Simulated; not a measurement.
**Property card for Ni3Sn**

All numbers below come from DFT r2SCAN, scalar-relativistic, plane waves, PAW.

Plane waves to 500 eV, a k mesh through Γ of 12×12×8 on the computed 8-atom cell and Gaussian smearing (0.10 eV); no spin polarisation.

The structure is relaxed at this level of theory with its symmetry kept. Whether it is the stable form of this composition wasn't checked.

```cif
data_structure
_symmetry_space_group_name_H-M 'P 1'
_symmetry_Int_Tables_number 1
_cell_length_a 5.2454
_cell_length_b 5.2454
_cell_length_c 4.2078
_cell_angle_alpha 90.000
_cell_angle_beta 90.000
_cell_angle_gamma 120.000
_cell_volume 100.26
loop_
_atom_site_label
_atom_site_type_symbol
_atom_site_fract_x
_atom_site_fract_y
_atom_site_fract_z
_atom_site_occupancy
Ni1 Ni 0.84056 0.68112 0.25000 1
Ni2 Ni 0.15944 0.84056 0.75000 1
Ni3 Ni 0.31888 0.15944 0.25000 1
Ni4 Ni 0.15944 0.31888 0.75000 1
Ni5 Ni 0.84056 0.15944 0.25000 1
Ni6 Ni 0.68112 0.84056 0.75000 1
Sn1 Sn 0.33333 0.66667 0.25000 1
Sn2 Sn 0.66667 0.33333 0.75000 1
```

```json
{
  "Space group": "P6_3/mmc (No. 194)",
  "Volume per atom": "84.6 bohr³",
  "Formation energy from the elements' standard states (uncorrected)": "-0.126 eV/atom",
  "Generalised Kohn–Sham band gap": "none (metal)",
  "Density of states at the Fermi level": "4.31 states/eV per cell",
  "Löwdin character within 0.5 eV of the Fermi level": "Ni 3d 86 %, Sn 5p 7 %",
  "Bulk modulus": "186 GPa",
  "Its pressure derivative": "4.9",
  "Bader charges (e)": "Ni (6 in the cell) -0.18, Sn (2 in the cell) 0.54"
}
```

A ferromagnetic start lost its moments in a first run, so spin was left out; other magnetic orders weren't tried.

Cost: 6 runs of about 39 core-minutes in all, on Arm Neoverse V2 (shared hosts).